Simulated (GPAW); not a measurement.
# Si2Ni (Fm-3m) in GPAW: equation of state with r2SCAN

Aim: the equation of state of Si2Ni with r2SCAN.

Program: GPAW 26.7.0. These are calculated values, not measurements. Logs are shortened: lines on timing, memory, paths and dates and some standing lists are left out, and cuts for length are marked. The log counts tension as positive stress, the text compression.

## Step 1: The structure

The structure is cubic, space group Fm-3m (No. 225). Conventional cell: a = 5.406 Å, b = 5.406 Å, c = 5.406 Å, α = 90.00°, β = 90.00°, γ = 90.00°. Around Ni (site symmetry m-3m) lie 8 Si at 2.34 Å. Si (site symmetry -43m) is surrounded by 4 Ni at 2.34 Å.

## Step 2: Equation of state, r2SCAN, collinear spin, ferromagnetic start

run.py

```python
from ase import Atoms
from ase.eos import EquationOfState
from ase.io import Trajectory
from ase.units import GPa
from ase.parallel import parprint
from gpaw import GPAW, PW

atoms = Atoms(['Ni', 'Si', 'Si'],
              cell=[[0.0, 2.703, 2.703],
                    [2.703, 0.0, 2.703],
                    [2.703, 2.703, 0.0]],
              scaled_positions=[[0.0, 0.0, 0.0],
                                [0.75, 0.75, 0.75],
                                [0.25, 0.25, 0.25]],
              pbc=True)
atoms.set_initial_magnetic_moments([1.0, 0.0, 0.0])

traj = Trajectory('eos.traj', 'w')
volumes, energies = [], []
for x in [0.94, 0.96, 0.98, 1.0, 1.02, 1.04, 1.06]:
    a = atoms.copy()
    a.set_cell(atoms.cell * x**(1 / 3), scale_atoms=True)
    calc = GPAW(mode=PW(600),
                xc='MGGA_X_R2SCAN+MGGA_C_R2SCAN',
                kpts={'size': (7, 7, 7), 'gamma': True},
                occupations={'name': 'fermi-dirac', 'width': 0.05},
                nbands=24,
                convergence={'density': 1e-05, 'energy': 1e-05},
                maxiter=150,
                txt=f'eos-{x:.2f}.txt')
    a.calc = calc
    energies.append(a.get_potential_energy(force_consistent=True))
    volumes.append(a.get_volume())
    p = -a.get_stress()[:3].mean() / GPa
    calc.write(f'eos-{x:.2f}.gpw')
    traj.write(a)
    parprint(f'{x:.2f} {volumes[-1]:10.4f} A^3 {energies[-1]:14.6f} eV {p:9.3f} GPa', flush=True)

v0, e0, B = EquationOfState(volumes, energies, eos='birchmurnaghan').fit()
parprint(f'V0 = {v0:.4f} A^3, E0 = {e0:.6f} eV, B0 = {B / GPa:.2f} GPa')
```

Potentials or basis: GPAW PAW data sets (gpaw-data 1.2.1), pw.

The run is started by

```sh
$ OMP_NUM_THREADS=1 mpirun -n 4 gpaw python run.py
```

The program printed:

```text
__  _  _
 | _ |_)|_||  |
 |__||  | ||/\| - 26.7.0

Input parameters:
  mode=PW(ecut=600.0),
  convergence={'density': 1e-05, 'energy': 1e-05},
  kpts=MonkhorstPack(size=(7, 7, 7), gamma=True),
  maxiter=150,
  nbands=24,
  occupations=Occupations(name='fermi-dirac', width=0.05),
  xc=XC(name='MGGA_X_R2SCAN+MGGA_C_R2SCAN')

Diagonalizing LCAO Hamiltonian
Converting LCAO to pw mode

                    Si

           Si

       Ni

Atoms  # Å, Bohr magnetons
|   | symbol |        x |        y |        z |    initial magnetic moments |
|---|--------|----------|----------|----------|-----------------------------|
| 0 |     Ni | 0.000000 | 0.000000 | 0.000000 | ( 0.0000,  0.0000,  1.0000) |
| 1 |     Si | 3.999703 | 3.999703 | 3.999703 | ( 0.0000,  0.0000,  0.0000) |
| 2 |     Si | 1.333234 | 1.333234 | 1.333234 | ( 0.0000,  0.0000,  0.0000) |

Unit cell  # Å
| periodic |        x |        y |        z |  lengths |    angles |
|----------|----------|----------|----------|----------|-----------|
|      yes | 0.000000 | 2.666468 | 2.666468 | 3.770956 | 60.000000 |
|      yes | 2.666468 | 0.000000 | 2.666468 | 3.770956 | 60.000000 |
|      yes | 2.666468 | 2.666468 | 0.000000 | 3.770956 | 60.000000 |

Number of symmetries: 48
Symmetry operations  # r_c * U_cc + t_c -> r_c
|    | kind |            matrix            |
|----|------|------------------------------|
|  0 |  σ   |  1, 0, 0,  1, 0,-1,  1,-1, 0 |
|  1 |  C2  |  1, 0, 0,  1,-1, 0,  1, 0,-1 |
|  2 |  E   |  1, 0, 0,  0, 1, 0,  0, 0, 1 |
|  3 |  σ   |  1, 0, 0,  0, 0, 1,  0, 1, 0 |
|  4 |  C4  |  1, 0,-1,  1, 0, 0,  1,-1, 0 |
|  5 |  S6  |  1, 0,-1,  1,-1, 0,  1, 0, 0 |
|  6 |  σ   |  1, 0,-1,  0, 1,-1,  0, 0,-1 |
|  7 |  C3  |  1, 0,-1,  0, 0,-1,  0, 1,-1 |
|  8 |  S6  |  1,-1, 0,  1, 0, 0,  1, 0,-1 |
|  9 |  C4  |  1,-1, 0,  1, 0,-1,  1, 0, 0 |
| 10 |  C3  |  1,-1, 0,  0,-1, 1,  0,-1, 0 |
| 11 |  σ   |  1,-1, 0,  0,-1, 0,  0,-1, 1 |
| 12 |  σ   |  0, 1, 0,  1, 0, 0,  0, 0, 1 |
| 13 |  C4  |  0, 1, 0,  0, 1,-1, -1, 1, 0 |
| 14 |  C3  |  0, 1, 0,  0, 0, 1,  1, 0, 0 |
| 15 |  S6  |  0, 1, 0, -1, 1, 0,  0, 1,-1 |
| 16 |  C2  |  0, 1,-1,  1, 0,-1,  0, 0,-1 |
| 17 |  σ   |  0, 1,-1,  0, 1, 0, -1, 1, 0 |
| 18 |  S4  |  0, 1,-1,  0, 0,-1,  1, 0,-1 |
| 19 |  C4  |  0, 1,-1, -1, 1, 0,  0, 1, 0 |
| 20 |  C3  |  0, 0, 1,  1, 0, 0,  0, 1, 0 |
| 21 |  σ   |  0, 0, 1,  0, 1, 0,  1, 0, 0 |
| 22 |  S6  |  0, 0, 1,  0,-1, 1, -1, 0, 1 |
| 23 |  C4  |  0, 0, 1, -1, 0, 1,  0,-1, 1 |
| 24 |  S4  |  0, 0,-1,  1, 0,-1,  0, 1,-1 |
| 25 |  C3  |  0, 0,-1,  0, 1,-1,  1, 0,-1 |
| 26 |  C2  |  0, 0,-1,  0,-1, 0, -1, 0, 0 |
| 27 |  S6  |  0, 0,-1, -1, 0, 0,  0,-1, 0 |
| 28 |  S4  |  0,-1, 1,  1,-1, 0,  0,-1, 0 |
| 29 |  C4  |  0,-1, 1,  0, 0, 1, -1, 0, 1 |
| 30 |  C2  |  0,-1, 1,  0,-1, 0,  1,-1, 0 |
| 31 |  σ   |  0,-1, 1, -1, 0, 1,  0, 0, 1 |
| 32 |  C3  |  0,-1, 0,  1,-1, 0,  0,-1, 1 |
| 33 |  S6  |  0,-1, 0,  0, 0,-1, -1, 0, 0 |
| 34 |  S4  |  0,-1, 0,  0,-1, 1,  1,-1, 0 |
| 35 |  C2  |  0,-1, 0, -1, 0, 0,  0, 0,-1 |
| 36 |  C2  | -1, 1, 0,  0, 1, 0,  0, 1,-1 |
| 37 |  S6  | -1, 1, 0,  0, 1,-1,  0, 1, 0 |
| 38 |  S4  | -1, 1, 0, -1, 0, 1, -1, 0, 0 |
| 39 |  C3  | -1, 1, 0, -1, 0, 0, -1, 0, 1 |
| 40 |  S6  | -1, 0, 1,  0, 0, 1,  0,-1, 1 |
| 41 |  C2  | -1, 0, 1,  0,-1, 1,  0, 0, 1 |
| 42 |  C3  | -1, 0, 1, -1, 1, 0, -1, 0, 0 |
| 43 |  S4  | -1, 0, 1, -1, 0, 0, -1, 1, 0 |
| 44 |  C2  | -1, 0, 0,  0, 0,-1,  0,-1, 0 |
| 45 |  i   | -1, 0, 0,  0,-1, 0,  0, 0,-1 |
| 46 |  σ   | -1, 0, 0, -1, 1, 0, -1, 0, 1 |
| 47 |  C2  | -1, 0, 0, -1, 0, 1, -1, 1, 0 |

BZ-sampling:
  Number of BZ points: 343
  Number of IBZ points: 20

  Monkhorst-Pack size: [7, 7, 7]
  Monkhorst-Pack shift: [0, 0, 0]

K-points  # in reciprocal-cell coordinates
|     |                                coordinates |     weight |
|-----|--------------------------------------------|------------|
|   0 | (  0.00000000,   0.00000000,   0.00000000) | 0.00291545 |
|   1 | (  0.14285714,   0.14285714,   0.00000000) | 0.01749271 |
|   2 | (  0.14285714,   0.14285714,   0.14285714) | 0.02332362 |
|   3 | (  0.28571429,   0.14285714,   0.14285714) | 0.03498542 |
|   4 | (  0.28571429,   0.28571429,   0.00000000) | 0.01749271 |
|   5 | (  0.28571429,   0.28571429,   0.14285714) | 0.06997085 |
|   6 | (  0.28571429,   0.28571429,   0.28571429) | 0.02332362 |
|   7 | (  0.42857143,  -0.28571429,  -0.28571429) | 0.03498542 |
|   8 | (  0.42857143,   0.28571429,  -0.42857143) | 0.13994169 |
|   9 | (  0.42857143,   0.28571429,  -0.28571429) | 0.06997085 |
| ... |                                            |            |
|  19 | (  0.42857143,   0.42857143,   0.42857143) | 0.02332362 |

Plane wave coefficients: 1283
Cutoff: 600.0 eV

Spin-components: 2 (collinear spins)
Bands:           24
Projectors:      16
Spin-degeneracy: 1
Datatype:        complex128

Parallelization:
  kpt:    4
  domain: 1
  band:   1

Density:
  Valence electrons: 24.0
  Components: 2
  Grid points: [24 24 24]
  Charge: 0.0  # |e|

Potential:
  Grid points: [24 24 24]

species:
  Ni:
    name:    Nickel
    Z:       28.0
    valence: 16
    core:    12
    charge:  0.0  # [|e|]
    compensation charges:
      type: gauss
      rc: 0.36  # [Å]
      lmax: 2
    cutoffs:
      filter: 2.14  # [Å]
      core: 1.98  # [Å]
    projectors
    | kind |    occ | energy [eV] | rcut [Å] |
    |------|--------|-------------|----------|
    |   4s |  2.000 |      -5.642 |    1.164 |
    |   3p |  6.000 |     -71.394 |    1.207 |
    |   4p |  0.000 |      -1.226 |    1.207 |
    |   3d |  8.000 |      -8.875 |    1.138 |
    |    s |        |      21.570 |    1.164 |
    |    d |        |      18.337 |    1.138 |

    Using partial waves for Ni as LCAO basis

  Si:
    name:    Silicon
    Z:       14.0
    valence: 4
    core:    10
    charge:  0.0  # [|e|]
    compensation charges:
      type: gauss
      rc: 0.33  # [Å]
      lmax: 2
    cutoffs:
      filter: 1.86  # [Å]
      core: 2.06  # [Å]
    projectors
    | kind |    occ | energy [eV] | rcut [Å] |
    |------|--------|-------------|----------|
    |   3s |  2.000 |     -10.812 |    1.058 |
    |   3p |  2.000 |      -4.081 |    1.058 |
    |    s |        |      16.399 |    1.058 |
    |    p |        |      23.130 |    1.058 |
    |    d |        |       0.000 |    1.058 |

    Using partial waves for Si as LCAO basis

Reference energy: -57140.686948  # eV

eigensolver:
  PPCG
  Converge bands: occupied
  niter=2

density mixing:
  MSR1-Mixer
  Pratt-step length: 0.05
  Maximum mixing coefficient: 0.75
  Old densities: 10
  SVD Regularization: 0.005
  Good broyden scale: 1.0
  Trust region scale: 1.0
  Backstep threshold: 4.0
  History deletion threshold: 6.0
  Fourier metric: weight=20.0, sigma=0.015

occupation numbers:
  Fermi-Dirac:
    width: 0.0500  # eV

poisson solver:
  ecut: 4800.0  # eV

xc functional:
  name: MGGA_X_R2SCAN+MGGA_C_R2SCAN with 2 nearest neighbor stencil

convergence criteria:
- Maximum integral of absolute [dens]ity change: 1e-05 electrons / valence electron
- Maximum [total energy] change in last 3 cyles: 1e-05 eV / valence electron
- Maximum integral of absolute [eigenst]ate change: 4e-08 eV^2 / valence electron
maximum number of iterations: 150

SCF iterations
|iter     | |      energy | eigst |  dens |  magmom |
|---------|-|-------------|-------|-------|---------|
|iter:   1| |  -33.667272 | +0.53 |       |  +1.0015|
|iter:   2| |  -31.198395 | -1.45 | -0.91 |  +0.9575|
|iter:   3| |  -31.089859 | -1.68 | -0.96 |  +0.5768|
|iter:   4| |  -31.288154 | -2.47 | -1.26 |  +0.3269|
|iter:   5| |  -31.163150 | -2.18 | -1.41 |  +0.1222|
|iter:   6| |  -31.166902 | -3.90 | -2.08 |  +0.0855|
|iter:   7| |  -31.169623 | -4.22 | -2.33 |  +0.0392|
|iter:   8| |  -31.169879 | -4.65 | -2.77 |  +0.0303|
|iter:   9| |  -31.170020 | -4.65 | -2.93 |  +0.0148|
|iter:  10| |  -31.170042c| -5.20 | -3.34 |  +0.0081|
|iter:  11| |  -31.170053c| -5.03 | -3.60 |  -0.0002|
|iter:  12| |  -31.170053c| -7.42c| -4.59 |  +0.0000|
|iter:  13| |  -31.170053c| -8.12c| -5.04c|  -0.0000|

Converged in 13 steps
Energy contributions relative to reference atoms: (reference = -57140.686948)

Energy contributions:
  Kinetic:          21.204360
  Coulomb:         -14.462569
  Zero:              0.011565
  External:          0.000000
  Xc:              -37.919843
  Entropy:          -0.007134
  Spinorbit:         0.000000
  ----------------------------
  Free energy:     -31.173620
  Extrapolated:    -31.170053

dipole moment: (-11.041886, -11.041886, -11.041886)  # |e|*Ang

Total magnetic moment: (0.000000, 0.000000, -0.000024)

Local magnetic moments
|        x |        y |         z |
|----------|----------|-----------|
| 0.000000 | 0.000000 | -0.000022 |  # Ni   0
| 0.000000 | 0.000000 |  0.000003 |  # Si   1
| 0.000000 | 0.000000 |  0.000003 |  # Si   2

Fermi level: 10.456
Eigenvalues  # (at kpt = [0.000, 0.000, 0.000])
| band index |      eig [eV] | occ [0-1] |      eig [eV] | occ [0-1] |
|------------|---------------|-----------|---------------|-----------|
|          0 |       -57.216 |     1.000 |       -57.216 |     1.000 |
|          1 |       -57.216 |     1.000 |       -57.216 |     1.000 |
|          2 |       -57.216 |     1.000 |       -57.216 |     1.000 |
|          3 |        -4.803 |     1.000 |        -4.803 |     1.000 |
|          4 |         4.485 |     1.000 |         4.485 |     1.000 |
|          5 |         4.485 |     1.000 |         4.485 |     1.000 |
[... 9 lines left out ...]
|         15 |        12.431 |     0.000 |        12.431 |     0.000 |
|         16 |        15.459 |     0.000 |        15.459 |     0.000 |
|        ... |               |           |               |           |
|         23 |        32.867 |     0.000 |        32.867 |     0.000 |

No gap
No difference between direct/indirect transitions

Stress tensor  # eV/Ang^3
|         x |         y |         z |
|-----------|-----------|-----------|
| -0.039521 |  0.000000 |  0.000000 |
|  0.000000 | -0.039521 | -0.000000 |
|  0.000000 | -0.000000 | -0.039521 |

# Writing to eos-0.96.gpw (mode='')
```

It took 5.4 min on 4 MPI ranks of Intel Xeon Platinum 8259CL at 2.50GHz (Skylake/Cascade Lake), shared host; peak memory 0.7 GiB.

Results:

| Quantity | Value |
| --- | --- |
| Equilibrium volume | 13.09 Å³/atom (rough: see the caveat) |
| Bulk modulus | 167 GPa (rough) |

Energy against volume, from the lowest point:
| volume (Å³/atom) | energy (meV/atom) |
| --- | --- |
| 12.376 | 22.33 |
| 12.639 | 8.37 |
| 12.902 | 1.20 |
| 13.166 | 0.00 |
| 13.429 | 4.13 |
| 13.692 | 13.06 |
| 13.956 | 26.28 |

Caveat: the stock nickel data set gives pressures a few GPa off other programs; the PAW data sets were made with another functional, which shifts forces and pressure a little.
